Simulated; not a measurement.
All cells below were computed with PBEsol (plane-wave PAW, no spin polarisation, atoms fixed as given).

Question: Which of them gave these results: no gap, pressure -9.9 GPa, largest force 0.41 eV/Å, largest positive Bader charge +2.02 e?
A.
BaTiO3 (420 eV, 6×6×6 mesh on the cell that ran, as a rule the primitive one, fermi-dirac 0.1 eV)
Space group Amm2 (No. 38). a = 4.010 Å, b = 5.712 Å, c = 5.729 Å, α = 90.00°, β = 90.00°, γ = 90.00°
| atom | site | symmetry | x | y | z |
| --- | --- | --- | --- | --- | --- |
| Ba | 2a | mm2 | 0.0000 | 0.0000 | 0.0000 |
| Ti | 2b | mm2 | 0.5000 | 0.5000 | 0.0079 |
| O | 2a | mm2 | 0.0000 | 0.5000 | 0.9921 |
| O | 4e | m.. | 0.5000 | 0.2544 | 0.2481 |
B.
InF3 (420 eV, 7×7×7 mesh on the cell that ran, as a rule the primitive one, cold 0.0407 eV)
```cif
data_structure
_symmetry_space_group_name_H-M 'R-3c:H'
_symmetry_Int_Tables_number 167
_cell_length_a 4.6613
_cell_length_b 4.6613
_cell_length_c 21.4999
_cell_angle_alpha 90.000
_cell_angle_beta 90.000
_cell_angle_gamma 120.000
_cell_volume 404.55
loop_
_atom_site_label
_atom_site_type_symbol
_atom_site_symmetry_multiplicity
_atom_site_Wyckoff_symbol
_atom_site_fract_x
_atom_site_fract_y
_atom_site_fract_z
_atom_site_occupancy
F1 F 18 e 0.08337 0.75003 0.08333 1
In1 In 6 b 0.00000 0.00000 0.00000 1
```
C.
Be5Au (420 eV, 5×5×5 mesh on the cell that ran, as a rule the primitive one, fermi-dirac 0.1 eV)
```cif
data_structure
_symmetry_space_group_name_H-M 'P 1'
_symmetry_Int_Tables_number 1
_cell_length_a 4.3168
_cell_length_b 4.2248
_cell_length_c 4.2169
_cell_angle_alpha 60.759
_cell_angle_beta 58.700
_cell_angle_gamma 59.382
_cell_volume 53.87
loop_
_atom_site_label
_atom_site_type_symbol
_atom_site_fract_x
_atom_site_fract_y
_atom_site_fract_z
_atom_site_occupancy
Be1 Be 0.60441 0.66716 0.60730 1
Be2 Be 0.14247 0.60285 0.62307 1
Be3 Be 0.62138 0.64062 0.12126 1
Be4 Be 0.63233 0.11176 0.63628 1
Au1 Au 0.00733 0.98645 0.00440 1
Be5 Be 0.22836 0.25642 0.24463 1
```

Answer: B. The others gave Be5Au: no gap, 7.7 GPa; BaTiO3: gap 1.77 eV, -7.4 GPa.

Origins: Be5Au, a known structure type with other elements, at an estimated volume; BaTiO3, a database entry at a rescaled volume; InF3, a database entry at a rescaled volume. Caveats for one or more cells: the k mesh is coarse if the cell is a metal; many states at the Fermi level without spin polarisation, so a magnetic state may lie lower.

Cost: 3 timed runs behind this (inputs of 5 to 8 atoms) took 5 s to 3.6 min of wall time each, on one thread of Arm Neoverse V1 (where recorded). Some hosts were shared, and the program was a development build.
